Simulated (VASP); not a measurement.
# NaTl: on-the-fly training of a machine-learned force field

NaTl, Fd-3m (no. 227), 16 atoms in the cell. LDA, machine-learned force field (on-the-fly training); PAW potentials Tl, Na (LDA set).

Atoms in the training cell: 16; Temperature the field is meant for (K): 500; Ensemble of the training: NpT, Langevin, temperature ramp.

## Input

INCAR:
```
PREC = Normal
ENCUT = 200
EDIFF = 1E-6
ISMEAR = 1
SIGMA = 0.25
ALGO = Normal
LREAL = Auto
LASPH = True
NELM = 80
NELMIN = 4
LWAVE = False
LCHARG = False
GGA = CA
KPAR = 4
IBRION = 0
NSW = 3000
POTIM = 2
TEBEG = 150
TEEND = 650
ISYM = 0
MDALGO = 3
LANGEVIN_GAMMA = 10 10
ISIF = 3
RANDOM_SEED = 812981 0 0
LANGEVIN_GAMMA_L = 5
PMASS = 100
ML_LMLFF = True
ML_MODE = train
NWRITE = 0
ML_MCONF = 600
ML_MB = 1200
```

KPOINTS:
```
k-points
0
Monkhorst-Pack
  4 4 4
```

POSCAR:
```
NaTl
1.0
    7.462000000000      0.000000000000      0.000000000000
    0.000000000000      7.462000000000      0.000000000000
    0.000000000000      0.000000000000      7.462000000000
Tl Na
8 8
Direct
    0.743551878114      0.739351173983      0.748002988833
    0.253380690738      0.259134654509      0.750882120606
    0.245556306723      0.743689785403      0.256020469880
    0.763144864993      0.252193262738      0.240083125189
    0.492294838873      0.512865337087      0.501631324904
   -0.013927645477     -0.000672979304      0.490646802679
   -0.005059941791      0.496076072179     -0.005735567180
    0.504449572262     -0.000507257882     -0.004739463345
    0.003293791154      0.006672650553     -0.013211123329
    0.497935699868      0.492114065751     -0.001392296099
    0.489632119431      0.000166366074      0.499695370616
   -0.002447100651      0.491573895697      0.496814336662
    0.241224908322      0.239103119167      0.251807443574
    0.741080005860      0.759410046378      0.255761894848
    0.733936075912      0.252188117417      0.741141383322
    0.250265804504      0.750350833497      0.734011553566
```

Commands:
```
cat potpaw_LDA.64/Tl/POTCAR potpaw_LDA.64/Na/POTCAR > POTCAR
# POSCAR: the crystal's sites, moved at random by about 0.06 A along each axis
mpirun -np 4 vasp_std > vasp.out
cp ML_ABN ../ML_AB.train
cp ML_FFN ../ML_FF.train
```

## Result

- MD steps with a DFT calculation: 272
- MD steps: 3000
- Force error on the training data while learning (meV/Å): 9.1
- Energy error on the training data while learning (meV/atom): 0.342
- Last threshold of the force error (eV/Å): 0.0095

Errors on the training data as learning went on:

| MD step | Energy (meV/atom) | Forces (meV/Å) | Stress (kbar) |
|---|---|---|---|
| 1 | 5.362 | 7.8 | 19.31 |
| 7 | 0.005 | 5.4 | 0.01 |
| 66 | 0.023 | 2.8 | 0.05 |
| 262 | 0.048 | 4.2 | 0.15 |
| 455 | 0.067 | 5.1 | 0.14 |
| 724 | 0.117 | 5.0 | 0.16 |
| 1120 | 0.188 | 5.8 | 0.21 |
| 1359 | 0.185 | 6.2 | 0.21 |
| 1478 | 0.252 | 7.1 | 0.24 |
| 1705 | 0.297 | 7.7 | 0.27 |
| 2177 | 0.341 | 8.1 | 0.29 |
| 2509 | 0.352 | 8.4 | 0.29 |
| 2772 | 0.340 | 8.7 | 0.30 |
| 3000 | 0.342 | 9.1 | 0.32 |

DFT calculations in each fifth of the run: 75, 48, 56, 39, 54.

ML_LOGFILE:
```
ML_LOGFILE 0.2.5

* MEMORY INFORMATION ********************

Estimated memory consumption for ML force field generation (MB):

Persistent allocations for force field  :    259.1
|
|-- CMAT for basis  :     49.7
|-- SINV for basis  :     12.5
|-- FMAT for basis  :    167.0
|-- DESC for basis  :      5.8
|-- DESC product matrix  :      6.4

Persistent allocations for ab initio data     :      1.0
|
|-- Ab initio data  :      0.9
|-- Ab initio data (new)  :      0.0

Temporary allocations for sparsification  :     86.8
|
|-- SVD matrices  :     86.7

Other temporary allocations  :     38.6
|
|-- Descriptors  :      6.4
|-- Regression  :     28.6
|-- Prediction  :      3.7

Total memory consumption  :    397.8

********************

* MACHINE LEARNING SETTINGS ********************

General settings
------------------------------------------------------------
Machine learning operation mode in strings (supertag)  :         train (I) ML_MODE
Machine learning operation mode  :             0     ML_ISTART
Machine learning force field type  :        kernel     ML_TYPE
Controls the verbosity of the output at each MD step when machine learning is used  :             1     ML_OUTPUT_MODE
[... 436 lines left out ...]

Program part                                         system clock (sec)       cpu time (sec)
---------------------------------------------------|--------------------|-------------------
Setup (file I/O, parameters,...)                   |              0.311 |              0.282
Descriptor and design matrix                       |             74.800 |             70.611
Sparsification of configurations                   |             13.143 |             12.619
Regression                                         |             20.354 |             19.404
Prediction                                         |            103.204 |             95.839
---------------------------------------------------|--------------------|-------------------
TOTAL                                              |            211.813 |            198.754

********************
```

Limits: These errors are on the data that the field was fitted to, not on fresh structures.

VASP 6.6.1 took 3799 s on 4 cores (Intel Xeon 6975P-C (Granite Rapids)), a shared host.
